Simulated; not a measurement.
## How much do the gradients of InRhO3 depend on the method?

Cell: a Materials Project structure (computed, not necessarily an observed phase), atoms as given.

Space group Pnma (No. 62); a = 5.4988, b = 7.8663, c = 5.3407 Å.

| site | Wyckoff | site symmetry | x | y | z |
| --- | --- | --- | --- | --- | --- |
| In | 4c | .m. | 0.5623 | 0.2500 | 0.5249 |
| Rh | 4b | -1 | 0.5000 | 0.0000 | 0.0000 |
| O9 | 4c | .m. | 0.9301 | 0.2500 | 0.3638 |
| O13 | 8d | 1 | 0.8002 | 0.0783 | 0.8030 |

One atom of each set is listed.

First run. The numbers come from a DFT calculation (PBE, plane waves and PAW, scalar-relativistic, 420 eV cutoff, Γ-centred 4×3×4 k-points, Fermi–Dirac smearing 0.02 eV).

```tsv
site	V_zz (10²¹ V/m²)	η
In	-9.18	0.61
Rh	7.36	0.64
O9	6.14	0.79
O13	7.21	0.96
```

Second run. The same atoms and settings, except that the functional is r2SCAN and the cutoff is 500 eV.

(1) Given the first result, estimate the second.

Answers

(1) 

```json
{"site": "In", "V_zz": "-9.37", "η": "0.63", "change of V_zz": "-0.19"}
{"site": "Rh", "V_zz": "7.40", "η": "0.51", "change of V_zz": "+0.04"}
{"site": "O9", "V_zz": "6.24", "η": "0.79", "change of V_zz": "+0.10"}
{"site": "O13", "V_zz": "7.31", "η": "0.94", "change of V_zz": "+0.10"}
```

The largest change of V_zz is on In, from -9.18 to -9.37. The whole tensor moves most on Rh, by 0.58 along its most changed direction. In per cent, |V_zz| changes by +2 on In, +1 on Rh, +1 to +2 on O (all sites that start above 0.5).

Without spin–orbit coupling (the program notes it for In and Rh) the gradients can shift by some per cent, and by up to a factor of two, as the program warns. With these PAW files V_zz is typically within 2 to 3 % of all-electron values, but misses above 10 % occur on Rh.
For the first run: With a gap of 0.3 eV on this mesh, the gradients can still move by some per cent as the k-mesh gets denser.
For the second run: At this cell the r2SCAN pressure is -9 GPa, so with r2SCAN the cell would shrink if it were relaxed. The entry's cell may itself be off.

Run times: of two timed runs behind this (inputs of 20 atoms), the shorter needed 46 s of wall time and the longer 96 s, on one thread of Arm Neoverse V2. Launch command: `dft run input.yaml --threads 1 --pin off --max-ram 2560MiB --backend cpu --events-out ev --progress --plain --runs-dir out`. The hosts were shared with other jobs. The program was a development build.
